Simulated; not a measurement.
Runs of the program on SnS. Symmetry: Fm-3m, No. 225, cubic system. The conventional cell has a = 5.800 Å, b = 5.800 Å, c = 5.800 Å, α = 90.00°, β = 90.00°, γ = 90.00°. Around Sn (site symmetry m-3m) lie 6 S at 2.90 Å. S (site symmetry m-3m) has 6 Sn at 2.90 Å as nearest neighbours. Measurements of this composition are mostly on another form, of space group No. 62.

```tsv
task	level	cell	k mesh	smearing	atoms under strain	gap on the mesh (eV)	pressure (GPa)	relaxed volume (Å³/atom)
relaxation of cell and atoms	BLYP+D3(BJ)	relaxed	8 × 8 × 8	fermi-dirac 0.05 eV	-	0.36	0.0	24.61
Born charges	LDA	as given	8 × 8 × 8	fixed	-	0.66	-	-
elastic constants	LDA	as given	6 × 6 × 6	fixed	clamped	0.67	-3.7	-
relaxation of cell and atoms	revPBE+D4	relaxed	8 × 8 × 8	fermi-dirac 0.05 eV	-	0.65	0.0	23.85
relaxation of cell and atoms	BLYP+D4	relaxed	8 × 8 × 8	fermi-dirac 0.05 eV	-	0.01	0.0	(a)
relaxation of cell and atoms	revPBE+D3(BJ)	relaxed	8 × 8 × 8	fermi-dirac 0.05 eV	-	0.66	0.0	(c)
phonons	LDA	as given	6 × 6 × 6	fixed	-	0.67	-	-
single point	PBE	as given	8 × 8 × 8	gaussian 0.029 eV	-	(b)	1.3	-
```

Alike in all rows: potentials or basis built-in PAW; no spin polarisation; cutoff (eV) 420.

Task: Fill in the values left out.

Result: (a) 26.84; (b) 0.63; (c) 23.68.

Caveats: spin-orbit coupling is left out, which moves the levels of the heavy elements; the PAW data sets come from PBE, with cores solved anew for the run's functional, which leaves a small shift of forces and pressure (some runs); the plane-wave basis is chosen anew once the cell has moved, so the energies of steps on either side of that aren't comparable (some runs); the cell is more than 3 GPa from zero pressure, which shifts response properties (some runs); the volume moved by +10 % from the deposited cell, more than functionals usually miss (some runs); some modes are imaginary (some runs).

A k mesh can miss the band edges, and the runs leave out spin-orbit coupling on Sn.

Cost: 8 timed runs behind this took 0.98 to 81 s of wall time each (median 4.1 s), on 2 threads of Arm Neoverse V1. Among them: PBE single point (2 atoms), 0.98 s; revPBE+D3(BJ) cell relaxation (2 atoms), 3.7 s; LDA elastic-constant run (2 atoms), 3.8 s; BLYP+D3(BJ) cell relaxation (2 atoms), 4.3 s; BLYP+D4 cell relaxation (2 atoms), 10 s; LDA phonon run, 80 s. Launch command: `dft run input.yaml --threads 2 --pin off --max-ram 5632MiB --backend cpu --events-out ev --progress --plain --runs-dir out`. The times give a sense of scale, and aren't a controlled comparison. The hosts were shared, and the program was a development build.
